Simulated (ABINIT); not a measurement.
# SrMoO3 (Pm-3m) in ABINIT: reference runs

Reference runs on SrMoO3: the cell as given and a disturbed copy.

Program: ABINIT 10.8.3 (patched build). These are calculated values, not measurements. Logs are shortened: lines on timing, memory, paths and dates and some standing lists are left out, and cuts for length are marked. The log counts tension as positive stress, the text compression.

## Step 1: The crystal as given

It takes space group Pm-3m (No. 221, cubic). Conventional cell: a = 4.081 Å, b = 4.081 Å, c = 4.081 Å, α = 90.00°, β = 90.00°, γ = 90.00°. Around Mo (site symmetry m-3m) lie 6 O at 2.04 Å. Around Sr (site symmetry m-3m) lie 12 O at 2.89 Å. O (site symmetry 4/mmm) is surrounded by 2 Mo at 2.04 Å.

The cell is a database's computed one.

## Step 2: Single point, PBE

Contents of run.abi:

```
# Pseudopotentials
pp_dirpath "./"
pseudos "Mo.GGA_PBE-JTH.xml, Sr.GGA_PBE-JTH.xml, O.GGA_PBE-JTH.xml"

# Structure
structure "poscar:POSCAR"
natom 5

# Plane-wave basis
ecut 625.861884 eV
pawecutdg 45.0

# k points
kptopt 1
ngkpt 7 7 7
nshiftk 1
shiftk 0.0 0.0 0.0

# Exchange and correlation
ixc 11

# Bands and occupations
nband 26
occopt 3
tsmear 0.05 eV

# SCF cycle
nstep 100
tolvrs 1.0e-9

# Output
iomode 3
prtwf 0
prteig 0
prtebands 0
prtden 1
prtvha 1
prtvclmb 1
prtpot 1
```

Contents of POSCAR:

```
SrMoO3
1.0
    4.0805790000      0.0000000000      0.0000000000
    0.0000000000      4.0805790000      0.0000000000
    0.0000000000      0.0000000000      4.0805790000
Mo Sr O
1 1 3
Direct
    0.0000000000      0.0000000000      0.0000000000  Mo
    0.5000000000      0.5000000000      0.5000000000  Sr
    0.0000000000      0.0000000000      0.5000000000  O
    0.0000000000      0.5000000000      0.0000000000  O
    0.5000000000      0.0000000000      0.0000000000  O
```

Potentials or basis: JTH PAW PBE v2.0.

Started as:

```
> abinit run.abi > log 2>&1
```

run.abo:

```text
.Version 10.8.3 of ABINIT
 Symmetries : space group Pm -3 m (#221); Bravais cP (primitive cubic)
================================================================================
 Values of the parameters that define the memory need of the present run
     intxc =       0    ionmov =       0      iscf =      17    lmnmax =      18
     lnmax =       6     mgfft =      36  mpssoang =       3    mqgrid =    3001
     natom =       5  nloc_mem =       2    nspden =       1   nspinor =       1
    nsppol =       1      nsym =      48    n1xccc =       1    ntypat =       3
    occopt =       3   xclevel =       2
       mpw =        2437          nfft =       46656          nkpt =          20
 PAW method is used; the additional fine FFT grid is defined by:
   mgfftf=        48    nfftf =    110592
================================================================================
================================================================================

--------------------------------------------------------------------------------
------------- Echo of variables that govern the present computation ------------
--------------------------------------------------------------------------------
 -outvars: echo values of preprocessed input variables --------
            acell      1.0000000000E+00  1.0000000000E+00  1.0000000000E+00 Bohr
              amu      9.59400000E+01  8.76200000E+01  1.59994000E+01
             ecut      2.30000000E+01 Hartree
              ixc          11
         kptrlatt        7    0    0      0    7    0      0    0    7
          kptrlen      5.39782372E+01
            natom           5
            nband          26
            ngfft          36      36      36
          ngfftdg          48      48      48
             nkpt          20
            nstep         100
             nsym          48
           ntypat           3
           occopt           3
        pawecutdg      4.50000000E+01 Hartree
         pawxcdev           0
        prtebands           0
           prteig           0
           prtpot           1
         prtvclmb           1
           prtvha           1
            prtwf           0
            rprim      7.7111767451E+00  0.0000000000E+00  0.0000000000E+00
                       0.0000000000E+00  7.7111767451E+00  0.0000000000E+00
                       0.0000000000E+00  0.0000000000E+00  7.7111767451E+00
          spgroup         221
           tolvrs      1.00000000E-09
           tsmear      1.83746611E-03 Hartree
            typat      1  2  3  3  3
           useylm           1
           xangst      0.0000000000E+00  0.0000000000E+00  0.0000000000E+00
                       2.0402895000E+00  2.0402895000E+00  2.0402895000E+00
                       0.0000000000E+00  0.0000000000E+00  2.0402895000E+00
                       0.0000000000E+00  2.0402895000E+00  0.0000000000E+00
                       2.0402895000E+00  0.0000000000E+00  0.0000000000E+00
            xcart      0.0000000000E+00  0.0000000000E+00  0.0000000000E+00
                       3.8555883726E+00  3.8555883726E+00  3.8555883726E+00
                       0.0000000000E+00  0.0000000000E+00  3.8555883726E+00
                       0.0000000000E+00  3.8555883726E+00  0.0000000000E+00
                       3.8555883726E+00  0.0000000000E+00  0.0000000000E+00
             xred      0.0000000000E+00  0.0000000000E+00  0.0000000000E+00
                       5.0000000000E-01  5.0000000000E-01  5.0000000000E-01
                       0.0000000000E+00  0.0000000000E+00  5.0000000000E-01
                       0.0000000000E+00  5.0000000000E-01  0.0000000000E+00
                       5.0000000000E-01  0.0000000000E+00  0.0000000000E+00
            znucl       42.00000   38.00000    8.00000

================================================================================

 chkinp: Checking input parameters for consistency.

================================================================================
== DATASET  1 ==================================================================

--- !DatasetInfo
iteration_state: {dtset: 1, }
dimensions: {natom: 5, nkpt: 20, mband: 26, nsppol: 1, nspinor: 1, nspden: 1, mpw: 2437, }
cutoff_energies: {ecut:  23.0, pawecutdg:  45.0, }
electrons: {nelect:   4.20000000E+01, charge:   0.00000000E+00, occopt:   3.00000000E+00, tsmear:   1.83746611E-03, }
meta: {optdriver: 0, ionmov: 0, optcell: 0, iscf: 17, paral_kgb: 0, }
...

 Exchange-correlation functional for the present dataset will be:
  GGA: Perdew-Burke-Ernzerhof functional - ixc=11
  J.P.Perdew, K.Burke, M.Ernzerhof, PRL 77, 3865 (1996)

 Real(R)+Recip(G) space primitive vectors, cartesian coordinates (Bohr,Bohr^-1):
 R(1)=  7.7111767  0.0000000  0.0000000  G(1)=  0.1296819  0.0000000  0.0000000
 R(2)=  0.0000000  7.7111767  0.0000000  G(2)=  0.0000000  0.1296819  0.0000000
 R(3)=  0.0000000  0.0000000  7.7111767  G(3)=  0.0000000  0.0000000  0.1296819
 Unit cell volume ucvol=  4.5852389E+02 bohr^3
 Angles (23,13,12)=  9.00000000E+01  9.00000000E+01  9.00000000E+01 degrees

 Coarse grid specifications (used for wave-functions):

 getcut: wavevector=  0.0000  0.0000  0.0000  ngfft=  36  36  36
         ecut(hartree)=     23.000   => boxcut(ratio)=   2.16248

 Fine grid specifications (used for densities):

 getcut: wavevector=  0.0000  0.0000  0.0000  ngfft=  48  48  48
         ecut(hartree)=     45.000   => boxcut(ratio)=   2.06134

--- Pseudopotential description ------------------------------------------------
[... 71 lines left out ...]
- [  3.41008630E-04,   0.00000000E+00,   0.00000000E+00, ]
- [  0.00000000E+00,   3.41008630E-04,   0.00000000E+00, ]
- [  0.00000000E+00,   0.00000000E+00,   3.41008630E-04, ]
pressure_GPa:  -1.0033E+01
xred      :
- [  0.0000E+00,   0.0000E+00,   0.0000E+00, Mo]
- [  5.0000E-01,   5.0000E-01,   5.0000E-01, Sr]
- [  0.0000E+00,   0.0000E+00,   5.0000E-01,  O]
- [  0.0000E+00,   5.0000E-01,   0.0000E+00,  O]
- [  5.0000E-01,   0.0000E+00,   0.0000E+00,  O]
cartesian_forces: # hartree/bohr
- [ -0.00000000E+00,  -0.00000000E+00,  -0.00000000E+00, ]
- [ -0.00000000E+00,  -0.00000000E+00,  -0.00000000E+00, ]
- [ -0.00000000E+00,  -0.00000000E+00,  -0.00000000E+00, ]
- [ -0.00000000E+00,  -0.00000000E+00,  -0.00000000E+00, ]
- [ -0.00000000E+00,  -0.00000000E+00,  -0.00000000E+00, ]
force_length_stats: {min:   0.00000000E+00, max:   0.00000000E+00, mean:   0.00000000E+00, }
...

 Integrated electronic density in atomic spheres:
 ------------------------------------------------
 Atom  Sphere_radius  Integrated_density
    1        2.20740         11.15650336
    2        2.20670          7.25747611
    3        1.41465          4.56263872
    4        1.41465          4.56263872
    5        1.41465          4.56263872

================================================================================

 ----iterations are completed or convergence reached----

 Mean square residual over all n,k,spin=   18.731E-07; max=  18.100E-05
 reduced coordinates (array xred) for    5 atoms
       0.000000000000      0.000000000000      0.000000000000
       0.500000000000      0.500000000000      0.500000000000
       0.000000000000      0.000000000000      0.500000000000
       0.000000000000      0.500000000000      0.000000000000
       0.500000000000      0.000000000000      0.000000000000
 rms dE/dt=  0.0000E+00; max dE/dt=  0.0000E+00; dE/dt below (all hartree)
    1       0.000000000000      0.000000000000      0.000000000000
    2       0.000000000000      0.000000000000      0.000000000000
    3       0.000000000000      0.000000000000      0.000000000000
    4       0.000000000000      0.000000000000      0.000000000000
    5       0.000000000000      0.000000000000      0.000000000000

 cartesian coordinates (angstrom) at end:
    1      0.00000000000000     0.00000000000000     0.00000000000000
    2      2.04028950000000     2.04028950000000     2.04028950000000
    3      0.00000000000000     0.00000000000000     2.04028950000000
    4      0.00000000000000     2.04028950000000     0.00000000000000
    5      2.04028950000000     0.00000000000000     0.00000000000000

 cartesian forces (hartree/bohr) at end:
    1     -0.00000000000000    -0.00000000000000    -0.00000000000000
    2     -0.00000000000000    -0.00000000000000    -0.00000000000000
    3     -0.00000000000000    -0.00000000000000    -0.00000000000000
    4     -0.00000000000000    -0.00000000000000    -0.00000000000000
    5     -0.00000000000000    -0.00000000000000    -0.00000000000000
 frms,max,avg= 0.0000000E+00 0.0000000E+00   0.000E+00  0.000E+00  0.000E+00 h/b

 cartesian forces (eV/Angstrom) at end:
    1     -0.00000000000000    -0.00000000000000    -0.00000000000000
    2     -0.00000000000000    -0.00000000000000    -0.00000000000000
    3     -0.00000000000000    -0.00000000000000    -0.00000000000000
    4     -0.00000000000000    -0.00000000000000    -0.00000000000000
    5     -0.00000000000000    -0.00000000000000    -0.00000000000000
 frms,max,avg= 0.0000000E+00 0.0000000E+00   0.000E+00  0.000E+00  0.000E+00 e/A
 length scales=  1.000000000000  1.000000000000  1.000000000000 bohr
              =  0.529177210544  0.529177210544  0.529177210544 angstroms
 Fermi (or HOMO) energy (hartree) =   0.31212   Average Vxc (hartree)=  -0.39683
 Eigenvalues (hartree) for nkpt=  20  k points:
 kpt#   1, nband= 26, wtk=  0.00292, kpt=  0.0000  0.0000  0.0000 (reduced coord)
  -1.99195   -1.03965   -1.03965   -1.03965   -1.00995   -0.42347   -0.39971   -0.39971
  -0.34678   -0.34678   -0.34678    0.11256    0.11256    0.11256    0.16417    0.16417
   0.16417    0.18254    0.18254    0.18254    0.24994    0.24994    0.24994    0.36652
   0.36652    0.39233
      occupation numbers for kpt#   1
   2.00000    2.00000    2.00000    2.00000    2.00000    2.00000    2.00000    2.00000
   2.00000    2.00000    2.00000    2.00000    2.00000    2.00000    2.00000    2.00000
   2.00000    2.00000    2.00000    2.00000    2.00000    2.00000    2.00000    0.00000
   0.00000    0.00000
 prteigrs : prtvol=0 or 1, do not print more k-points.

--- !EnergyTerms
iteration_state     : {dtset: 1, }
comment             : Components of total free energy in Hartree
kinetic             :  4.15390039086488E+01
hartree             :  3.41313528516206E+01
xc                  : -1.95560239025578E+01
Ewald energy        : -1.13775925203977E+02
psp_core            :  5.93577738184907E+00
local_psp           : -1.12557695690148E+02
PAW spherical_terms :  1.57466294524565E+01
internal            : -1.48536881202107E+02
'-kT*entropy'       : -1.23643512237791E-03
total_energy        : -1.48538117637230E+02
total_energy_eV     : -4.04192809127762E+03
...

--- !EnergyTermsDC
iteration_state     : {dtset: 1, }
comment             : '"Double-counting" decomposition of free energy'
band_energy         : -1.40499140760686E+01
Ewald energy        : -1.13775925203977E+02
psp_core            :  5.93577738184907E+00
xc_dc               : -3.03529113954136E+01
PAW spherical_terms :  3.70609258152864E+00
internal            : -1.48536880712081E+02
'-kT*entropy'       : -1.23643512237791E-03
total_energy_dc     : -1.48538117147204E+02
total_energy_dc_eV  : -4.04192807794333E+03
...

--- !EnergyTermsWithPAWCore
iteration_state     : {dtset: 1, }
comment             : 'Components of total free energy, including PAW core contributions'
Total energy        : -7.45455975710544E+03
Total energy DC     : -7.45455975661541E+03
Total energy (eV)   : -2.02848904844342E+05
Total energy DC (eV): -2.02848904831008E+05
...

 Cartesian components of stress tensor (hartree/bohr^3)
  sigma(1 1)=  3.41008630E-04  sigma(3 2)=  0.00000000E+00
  sigma(2 2)=  3.41008630E-04  sigma(3 1)=  0.00000000E+00
  sigma(3 3)=  3.41008630E-04  sigma(2 1)=  0.00000000E+00

-Cartesian components of stress tensor (GPa)         [Pressure= -1.0033E+01 GPa]
- sigma(1 1)=  1.00328203E+01  sigma(3 2)=  0.00000000E+00
- sigma(2 2)=  1.00328203E+01  sigma(3 1)=  0.00000000E+00
- sigma(3 3)=  1.00328203E+01  sigma(2 1)=  0.00000000E+00

== END DATASET(S) ==============================================================
================================================================================

 -outvars: echo values of variables after computation  --------
            acell      1.0000000000E+00  1.0000000000E+00  1.0000000000E+00 Bohr
           etotal     -1.4853811715E+02
            fcart     -0.0000000000E+00 -0.0000000000E+00 -0.0000000000E+00
                      -0.0000000000E+00 -0.0000000000E+00 -0.0000000000E+00
                      -0.0000000000E+00 -0.0000000000E+00 -0.0000000000E+00
                      -0.0000000000E+00 -0.0000000000E+00 -0.0000000000E+00
                      -0.0000000000E+00 -0.0000000000E+00 -0.0000000000E+00
            rprim      7.7111767451E+00  0.0000000000E+00  0.0000000000E+00
                       0.0000000000E+00  7.7111767451E+00  0.0000000000E+00
                       0.0000000000E+00  0.0000000000E+00  7.7111767451E+00
           strten      3.4100863000E-04  3.4100863000E-04  3.4100863000E-04
                       0.0000000000E+00  0.0000000000E+00  0.0000000000E+00
           xangst      0.0000000000E+00  0.0000000000E+00  0.0000000000E+00
                       2.0402895000E+00  2.0402895000E+00  2.0402895000E+00
                       0.0000000000E+00  0.0000000000E+00  2.0402895000E+00
                       0.0000000000E+00  2.0402895000E+00  0.0000000000E+00
                       2.0402895000E+00  0.0000000000E+00  0.0000000000E+00
             xred      0.0000000000E+00  0.0000000000E+00  0.0000000000E+00
                       5.0000000000E-01  5.0000000000E-01  5.0000000000E-01
                       0.0000000000E+00  0.0000000000E+00  5.0000000000E-01
                       0.0000000000E+00  5.0000000000E-01  0.0000000000E+00
                       5.0000000000E-01  0.0000000000E+00  0.0000000000E+00
 Calculation completed.
```

Wall time 72 s (1 thread of Intel Xeon at 2.70GHz, shared host); peak memory 0.17 GiB.

What came out:

```yaml
Free_energy: -4041.9281 eV
Pressure: -10.0 GPa
Band_gap_on_the_k_mesh: none (metal or under the smearing width)
Valence_electrons_inside_the_program's_atomic_spheres: Mo 11.16; Sr 7.26; O 4.56
```

Levels at points of the mesh, in eV from the Fermi level:
```tsv
k point	band 17	band 18	band 19	band 20	band 21	band 22	band 23	band 24	band 25	band 26
(0.00, 0.00, 0.00)	-4.03	-3.53	-3.53	-3.53	-1.69	-1.69	-1.69	1.48	1.48	2.18
```

## Step 3: Single point, PBE (atoms moved at random, drawn with an rms of 0.05 Å)

run.abi, as its differences from that of step 2:

```diff
@@ -5,4 +5,20 @@
 # Structure
-structure "poscar:POSCAR"
+acell 3*1.0
+rprim
+     7.7111767399     0.0000000000     0.0000000000
+     0.0000000000     7.7111767399     0.0000000000
+     0.0000000000     0.0000000000     7.7111767399
+ntypat 3
+znucl 42 38 8
 natom 5
+typat 1 2 3 3 3
+xred
+     0.0060280000    -0.0054030000     0.0101250000
+     0.4962010000     0.4990970000     0.5038950000
+     0.0027680000     0.0025430000     0.4997180000
+     0.0053190000     0.4998090000    -0.0082440000
+     0.5032680000    -0.0010950000    -0.0036020000
+chkprim 0
+chksymtnons 0
+tolsym 1.0e-6
 
@@ -24,3 +40,3 @@
 occopt 3
-tsmear 0.05 eV
+tsmear 0.00183747
 
@@ -35,2 +51,3 @@
 prtebands 0
+enunit 1
 prtden 1
```

Potentials or basis: JTH PAW PBE v2.0.

Started as:

```
> abinit run.abi > log 2>&1
```

run.abo:

```text
.Version 10.8.3 of ABINIT
 Symmetries : space group P1 (#  1); Bravais aP (primitive triclinic)
================================================================================
 Values of the parameters that define the memory need of the present run
     intxc =       0    ionmov =       0      iscf =      17    lmnmax =      18
     lnmax =       6     mgfft =      36  mpssoang =       3    mqgrid =    3001
     natom =       5  nloc_mem =       2    nspden =       1   nspinor =       1
    nsppol =       1      nsym =       1    n1xccc =       1    ntypat =       3
    occopt =       3   xclevel =       2
       mpw =        2437          nfft =       46656          nkpt =         172
 PAW method is used; the additional fine FFT grid is defined by:
   mgfftf=        48    nfftf =    110592
================================================================================
================================================================================

--------------------------------------------------------------------------------
[... 304 lines left out ...]
            fcart     -4.6124539891E-03  7.9109655301E-03 -1.7967435039E-02
                       1.0399162247E-03 -8.6754639209E-04  1.8386692435E-03
                       1.3893897123E-03 -2.8322515221E-03  4.1648917272E-03
                       3.6516348016E-04 -2.7511016941E-03  6.8737483120E-03
                       1.8179845719E-03 -1.4600659218E-03  5.0901257561E-03
            rprim      7.7111767399E+00  0.0000000000E+00  0.0000000000E+00
                       0.0000000000E+00  7.7111767399E+00  0.0000000000E+00
                       0.0000000000E+00  0.0000000000E+00  7.7111767399E+00
           strten      3.3308032173E-04  3.2892923695E-04  3.3327549736E-04
                      -1.9742765885E-06  1.0549239367E-06 -6.4544619360E-08
           xangst      2.4597730195E-02 -2.2047368322E-02  4.1315862347E-02
                       2.0247873790E+00  2.0366047358E+00  2.0561833538E+00
                       1.1295042664E-02  1.0376912390E-02  2.0391387753E+00
                       2.1704599686E-02  2.0395101080E+00 -3.3640293253E-02
                       2.0536248308E+00 -4.4682340020E-03 -1.4698245548E-02
             xred      6.0280000000E-03 -5.4030000000E-03  1.0125000000E-02
                       4.9620100000E-01  4.9909700000E-01  5.0389500000E-01
                       2.7680000000E-03  2.5430000000E-03  4.9971800000E-01
                       5.3190000000E-03  4.9980900000E-01 -8.2440000000E-03
                       5.0326800000E-01 -1.0950000000E-03 -3.6020000000E-03
 Calculation completed.
```

Run time: 9 min. Hardware: 1 thread of Intel Xeon at 2.70GHz, shared host; peak memory 0.41 GiB.

What came out:

- Free energy: -4041.8948 eV
- Pressure: -9.8 GPa
- Largest force: 1.037 eV/Å
- Band gap on the k mesh: none (metal or under the smearing width)
- Valence electrons inside the program's atomic spheres: Mo 11.17; Sr 7.26; O 4.55, 4.54

Forces on the atoms (eV/Å):
```
Mo  -0.237  0.407 -0.924
Sr   0.053 -0.045  0.095
O    0.071 -0.146  0.214
O    0.019 -0.141  0.353
O    0.093 -0.075  0.262
```

Stress tensor (GPa, compression positive):
```
-9.80  0.00 -0.03
 0.00 -9.68  0.06
-0.03  0.06 -9.81
```

Levels at points of the mesh, in eV from the Fermi level:
```csv
k point,band 17,band 18,band 19,band 20,band 21,band 22,band 23,band 24,band 25,band 26
"(0.00, 0.00, 0.00)",-4.04,-3.61,-3.57,-3.56,-1.68,-1.63,-1.58,1.49,1.52,2.39
```
